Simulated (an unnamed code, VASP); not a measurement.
# Cross-check of In15P16 between VASP and the unnamed code, part 2 of 3

Wanted: the spread between two codes on one cell, functional and k mesh. The cell is taken from a series of runs on this material, whose earlier steps may have relaxed, scaled, displaced or heated it; both programs get it as it stands.

VASP 6.6.1 and the unnamed code.

So far. Step 3 (VASP: single point, LDA, pair 1): The run ends at a pressure of 3.15 GPa, with forces up to 0.0045 eV/Å.

## Step 5: VASP: single point, LDA, pair 2

Level of this step: LDA; plane waves and PAW (In_d, P) (VASP).

A single point takes one fixed geometry, so differences don't come from the geometry; what else differs is listed under the comparison. This pair takes another composition, InP, with 32 atoms.

File INCAR:

```
SYSTEM = InP
PREC = Accurate
ENCUT = 400
EDIFF = 1E-06
NELM = 120
ISMEAR = 0
SIGMA = 0.01
LREAL = Auto
ALGO = Normal
GGA = PW92
NBANDS = 168
LORBIT = 11
LWAVE = .FALSE.
LCHARG = .FALSE.
ISIF = 2
LASPH = .TRUE.
GGA_COMPAT = .FALSE.
EFERMI = MIDGAP
KPAR = 2
```

File POSCAR:

```
InP
1.0
   -5.8610000000      5.8610000000     -5.8610000000
    5.8610000000      5.8610000000      5.8610000000
    5.8610000000     -5.8610000000     -5.8610000000
In P
16 16
Direct
    0.0000000000      0.0000000000      0.0000000000
    0.2500000000      0.5000000000      0.2500000000
    0.5000000000      0.0000000000      0.5000000000
    0.7500000000      0.5000000000      0.7500000000
    0.7500000000      0.2500000000      0.0000000000
    0.0000000000      0.7500000000      0.2500000000
    0.2500000000      0.2500000000      0.5000000000
    0.5000000000      0.7500000000      0.7500000000
    0.5000000000      0.5000000000      0.0000000000
    0.7500000000      0.0000000000      0.2500000000
    0.0000000000      0.5000000000      0.5000000000
    0.2500000000      0.0000000000      0.7500000000
    0.2500000000      0.7500000000      0.0000000000
    0.5000000000      0.2500000000      0.2500000000
    0.7500000000      0.7500000000      0.5000000000
    0.0000000000      0.2500000000      0.7500000000
    0.0000000000      0.2500000000      0.0000000000
    0.2500000000      0.7500000000      0.2500000000
    0.5000000000      0.2500000000      0.5000000000
    0.7500000000      0.7500000000      0.7500000000
    0.7500000000      0.5000000000      0.0000000000
    0.0000000000      0.0000000000      0.2500000000
    0.2500000000      0.5000000000      0.5000000000
    0.5000000000      0.0000000000      0.7500000000
    0.5000000000      0.7500000000      0.0000000000
    0.7500000000      0.2500000000      0.2500000000
    0.0000000000      0.7500000000      0.5000000000
    0.2500000000      0.2500000000      0.7500000000
    0.2500000000      0.0000000000      0.0000000000
    0.5000000000      0.5000000000      0.2500000000
    0.7500000000      0.0000000000      0.5000000000
    0.0000000000      0.5000000000      0.7500000000
```

File KPOINTS:

```
Automatic mesh
0
Gamma
2 2 2
0 0 0
```

The projector-augmented-wave data sets are In_d and P (LDA family, release 64).

Started as:

```
mpirun -np 4 vasp_std
```

Numbers of over 12 decimals in the logs are rounded to 6 here.

The log of the run:

```text
[banner, memory and clock lines left out]
running    4 mpi-ranks, on    1 nodes
[...]
[... a notice as in an earlier step ...]

 LDA part: xc-table for (Slater(with rela. corr.)+PW92), standard interpolation
 POSCAR, INCAR and KPOINTS ok, starting setup
[...]
entering main loop
       N       E                     dE             d eps       ncg     rms          rms(c)
DAV:   1     0.309665022535E+04    0.30967E+04   -0.10509E+05  1008   0.168E+03
DAV:   2     0.419472645785E+03   -0.26772E+04   -0.26232E+04  1008   0.491E+02
DAV:   3    -0.108571331492E+03   -0.52804E+03   -0.49685E+03  1112   0.229E+02
DAV:   4    -0.159520914680E+03   -0.50950E+02   -0.50374E+02  1248   0.681E+01
[...]
DAV:  14    -0.154552478543E+03   -0.15169E-04   -0.15603E-04  1056   0.272E-02    0.470E-02
DAV:  15    -0.154552477088E+03    0.14551E-05   -0.78308E-06  1064   0.928E-03    0.263E-02
DAV:  16    -0.154552476939E+03    0.14947E-06   -0.57913E-06  1000   0.710E-03
   1 F= -.15455248E+03 E0= -.15455248E+03  d E =0.000000E+00
```

Hardware: 4 MPI ranks of Intel Xeon Platinum 8488C (Sapphire Rapids), shared host.

OUTCAR, selected parts (step 5):

```text
  Total       -6.4312651     -6.4312651     -6.4312651     -0.0000000     -0.0000000      0.0000000
  in kB      -12.7947511    -12.7947511    -12.7947511     -0.0000000     -0.0000000      0.0000000
  external PRESSURE =     -12.7947511 kB  Pullay stress =       0.0000000 kB

 POSITION                                       TOTAL-FORCE (eV/Angst)
 -----------------------------------------------------------------------------------
      0.00000      0.00000      0.00000        -0.000000      0.000000     -0.000000
      2.93050      2.93050      0.00000        -0.000000      0.000000     -0.000000
      0.00000      0.00000     -5.86100        -0.000000      0.000000     -0.000000
      2.93050      2.93050     -5.86100        -0.000000      0.000000     -0.000000
     -2.93050      5.86100     -2.93050        -0.000000      0.000000     -0.000000
      5.86100      2.93050      2.93050        -0.000000      0.000000     -0.000000
      2.93050      0.00000     -2.93050        -0.000000      0.000000     -0.000000
      5.86100      2.93050     -2.93050        -0.000000      0.000000     -0.000000
      0.00000      5.86100      0.00000        -0.000000      0.000000     -0.000000
     -2.93050      2.93050     -5.86100        -0.000000      0.000000     -0.000000
      5.86100      0.00000      0.00000        -0.000000      0.000000     -0.000000
      2.93050     -2.93050     -5.86100        -0.000000      0.000000     -0.000000
      2.93050      5.86100      2.93050        -0.000000      0.000000     -0.000000
      0.00000      2.93050     -2.93050        -0.000000      0.000000     -0.000000
[...]
-----------------------------------------------------------------------------------
    total drift:                                0.000083      0.000084     -0.000083

  FREE ENERGIE OF THE ION-ELECTRON SYSTEM (eV)
  ---------------------------------------------------
  free  energy   TOTEN  =      -154.5524769389 eV

  energy  without entropy=     -154.5524769389  energy(sigma->0) =     -154.55247694

[... 1 part as in an earlier step ...]

[... 2 further parts left out ...]
[key lines of the parts left out:]
E-fermi :   5.2691
```

The run ends at a pressure of -1.28 GPa.

## Step 6: unnamed code: single point, LDA, pair 2

The same cell, functional (in two slightly different forms) and mesh now go to the unnamed code, which takes its cutoff from its data sets.

The cell is taken from a series of runs on this material, whose earlier steps may have relaxed, scaled, displaced or heated it; both programs get it as it stands.

File input.yaml:

```yaml
crystal:
  lattice:
    - [-5.861, 5.861, -5.861]
    - [5.861, 5.861, 5.861]
    - [5.861, -5.861, -5.861]
  atoms:
    - { symbol: In, position: [0.0, 0.0, 0.0] }
    - { symbol: In, position: [0.25, 0.5, 0.25] }
    - { symbol: In, position: [0.5, 0.0, 0.5] }
    - { symbol: In, position: [0.75, 0.5, 0.75] }
    - { symbol: In, position: [0.75, 0.25, 0.0] }
    - { symbol: In, position: [0.0, 0.75, 0.25] }
    - { symbol: In, position: [0.25, 0.25, 0.5] }
    - { symbol: In, position: [0.5, 0.75, 0.75] }
    - { symbol: In, position: [0.5, 0.5, 0.0] }
    - { symbol: In, position: [0.75, 0.0, 0.25] }
    - { symbol: In, position: [0.0, 0.5, 0.5] }
    - { symbol: In, position: [0.25, 0.0, 0.75] }
    - { symbol: In, position: [0.25, 0.75, 0.0] }
    - { symbol: In, position: [0.5, 0.25, 0.25] }
    - { symbol: In, position: [0.75, 0.75, 0.5] }
    - { symbol: In, position: [0.0, 0.25, 0.75] }
    - { symbol: P, position: [0.0, 0.25, 0.0] }
    - { symbol: P, position: [0.25, 0.75, 0.25] }
    - { symbol: P, position: [0.5, 0.25, 0.5] }
    - { symbol: P, position: [0.75, 0.75, 0.75] }
    - { symbol: P, position: [0.75, 0.5, 0.0] }
    - { symbol: P, position: [0.0, 0.0, 0.25] }
    - { symbol: P, position: [0.25, 0.5, 0.5] }
    - { symbol: P, position: [0.5, 0.0, 0.75] }
    - { symbol: P, position: [0.5, 0.75, 0.0] }
    - { symbol: P, position: [0.75, 0.25, 0.25] }
    - { symbol: P, position: [0.0, 0.75, 0.5] }
    - { symbol: P, position: [0.25, 0.25, 0.75] }
    - { symbol: P, position: [0.25, 0.0, 0.0] }
    - { symbol: P, position: [0.5, 0.5, 0.25] }
    - { symbol: P, position: [0.75, 0.0, 0.5] }
    - { symbol: P, position: [0.0, 0.5, 0.75] }
kpoints:
  mp_grid: { grid: [2, 2, 2] }
hamiltonian:
  xc: lda
  pseudopotentials: { kind: paw, paw: { folder: soft_1 }, xc_functional: pbe }
scf:
  occupations: { method: fixed }
  n_extra_bands: 11
output:
  eigenvalues: true
```

Started as:

```
dft run input.yaml --threads 4 --pin off --max-ram 17510MiB --backend cpu --events-out ev --progress --plain --runs-dir out
```

The log of the run:

```text
[...]
Crystal: 32 atoms, lattice volume = 805.332 Å³
Basis set: ecut = 420 eV, 15683 PW (Γ)
Bands: 155, of which v1, the nominal top of the filled ones, is band 144 counted from 1 (143 counted from 0)
Symmetry: 384 space group operations
[...]
k-points: 3 of 8
[...]
Internal energy: -98937.514649 eV  (E = F + TS)
E sigma→0 (E₀):  -98937.514649 eV
Fermi energy:    6.775987 eV
[...]
--- Band table (eV) ---
  k-point 0: bands = [... 140 lower, 5.7288, 6.7760, 6.7760, 6.7760, 7.2544, 8.3740, 8.3740, 8.3740, ... 7 higher]
  k-point 1: bands = [... 140 lower, 5.6664, 5.6664, 6.5336, 6.5336, 8.9421, 8.9421, 8.9787, 8.9787, ... 7 higher]
  k-point 2: bands = [... 140 lower, 5.7854, 5.7854, 5.7854, 5.7854, 8.0805, 8.0805, 8.0805, 8.0805, ... 7 higher]
[key lines of the parts left out:]
SCF converged after 8 iterations
Free energy (F): -98937.514649 eV
```

The job ended after 5.4 s (4 threads of Arm Neoverse V2, shared host; peak memory 1.9 GiB).

## Step 7: Side by side

Compared:

| quantity | unnamed code | VASP | difference |
| --- | --- | --- | --- |
| gap on the k mesh (eV) | 0.478 | 0.508 | -0.030 |

A gap on the mesh is an upper bound, since the band edges may lie between its points.

## Step 8: unnamed code: single point, LDA, pair 3

With cell and atoms fixed, the geometry can't cause a difference; cores, projectors, grids and the points listed under the comparison can. This pair takes another composition, In15P16, with 31 atoms.

The cell is taken from a series of runs on this material, whose earlier steps may have relaxed, scaled, displaced or heated it; both programs get it as it stands.

File input.yaml:

```yaml
crystal:
  lattice:
    - [-5.861, 5.861, -5.861]
    - [5.861, 5.861, 5.861]
    - [5.861, -5.861, -5.861]
  atoms:
    - { symbol: In, position: [0.2370123268, 0.4891106213, 0.2370123268] }
    - { symbol: In, position: [0.5, 0.0, 0.5] }
    - { symbol: In, position: [0.7479017055, 0.5108893787, 0.7479017055] }
    - { symbol: In, position: [0.7629876732, 0.2520982945, 0.0] }
    - { symbol: In, position: [0.0, 0.7629876732, 0.2520982945] }
    - { symbol: In, position: [0.2370123268, 0.2370123268, 0.4891106213] }
    - { symbol: In, position: [0.5108893787, 0.7479017055, 0.7479017055] }
    - { symbol: In, position: [0.5, 0.5, 0.0] }
    - { symbol: In, position: [0.7629876732, 0.0, 0.2520982945] }
    - { symbol: In, position: [0.0, 0.5, 0.5] }
    - { symbol: In, position: [0.2520982945, 0.0, 0.7629876732] }
    - { symbol: In, position: [0.2520982945, 0.7629876732, 0.0] }
    - { symbol: In, position: [0.4891106213, 0.2370123268, 0.2370123268] }
    - { symbol: In, position: [0.7479017055, 0.7479017055, 0.5108893787] }
    - { symbol: In, position: [0.0, 0.2520982945, 0.7629876732] }
    - { symbol: P, position: [0.0, 0.2231806325, 0.0] }
    - { symbol: P, position: [0.2483760294, 0.7495748945, 0.2483760294] }
    - { symbol: P, position: [0.4988011348, 0.2504251055, 0.4988011348] }
    - { symbol: P, position: [0.7768193675, 0.7768193675, 0.7768193675] }
    - { symbol: P, position: [0.7516239706, 0.5011988652, 0.0] }
    - { symbol: P, position: [0.0, 0.0, 0.2231806325] }
    - { symbol: P, position: [0.2504251055, 0.4988011348, 0.4988011348] }
    - { symbol: P, position: [0.5011988652, 0.0, 0.7516239706] }
    - { symbol: P, position: [0.5011988652, 0.7516239706, 0.0] }
    - { symbol: P, position: [0.7495748945, 0.2483760294, 0.2483760294] }
    - { symbol: P, position: [0.0, 0.7516239706, 0.5011988652] }
    - { symbol: P, position: [0.2483760294, 0.2483760294, 0.7495748945] }
    - { symbol: P, position: [0.2231806325, 0.0, 0.0] }
    - { symbol: P, position: [0.4988011348, 0.4988011348, 0.2504251055] }
    - { symbol: P, position: [0.7516239706, 0.0, 0.5011988652] }
    - { symbol: P, position: [0.0, 0.5011988652, 0.7516239706] }
total_charge: -3
kpoints:
  mp_grid: { grid: [2, 2, 2] }
hamiltonian:
  xc: lda
  pseudopotentials: { kind: paw, paw: { folder: soft_1 }, xc_functional: pbe }
scf:
  occupations: { method: fermi_dirac, width: 0.01 }
  n_extra_bands: 14
output:
  eigenvalues: true
magnetization:
  spin_polarized: true
  initial_magnetization: 2.0
  spin_locking: { lock_magnetization: hard }
```

The log of the run:

```text
Warning: the band count 154 (scf.n_extra_bands) hosts the net moment |M| = 2.0000 μB (N_el = 278) but caps the reachable moment at 2·n_bands − N_el = 30.0000 μB, below the 171 bands that the automatic rule leaves for it — a moment growing past the seed, or the majority channel's smearing tail, pins there with fewer empty majority states than that count leaves; raise or omit scf.n_extra_bands unless the cap is intended
[...]
k-point 0 ↑: bands = [... 135 lower, 5.7290, 6.4696, 6.4696, 6.4696, 6.9278, 7.8993, 7.8993, 7.8993, ... 11 higher]
  k-point 1 ↑: bands = [... 135 lower, 5.6145, 5.7402, 6.0802, 6.3735, 8.3829, 8.4538, 8.4861, 8.4923, ... 11 higher]
  k-point 2 ↑: bands = [... 135 lower, 5.4356, 5.8434, 5.8434, 5.8434, 7.5933, 7.5933, 7.5933, 7.8604, ... 11 higher]
  k-point 2 ↓: bands = [... 135 lower, 5.4895, 5.9572, 5.9572, 5.9572, 7.6418, 7.6418, 7.6418, 7.9101, ... 11 higher]
[key lines of the parts left out:]
SCF converged after 9 iterations
Magnetization: 2.0000 μB (140.0000 up, 138.0000 down)
Free energy (F): -93455.924561 eV
Fermi energy:    7.272861 (↑ 8.089788, ↓ 6.455934) eV
```

Run time: 13 s. Hardware: 4 threads of Arm Neoverse V2, shared host; peak memory 2.4 GiB.

(Part 2 of 3 ends here.)

[Lines on the potential files, build, host, timing and source positions are cut from VASP's logs without a mark.]

[Logs are printed without paths, hosts, clocks, repeated set-up lines and the standing remarks that a program may print on its own settings, such as how far it seeks lower states.]

[Hosts, paths, dates, database ids (printed as entryN), source tags and the programs' standing remarks are cut or masked in the printed files.]

[VASP runs that did not converge can be left out without a line of their own.]
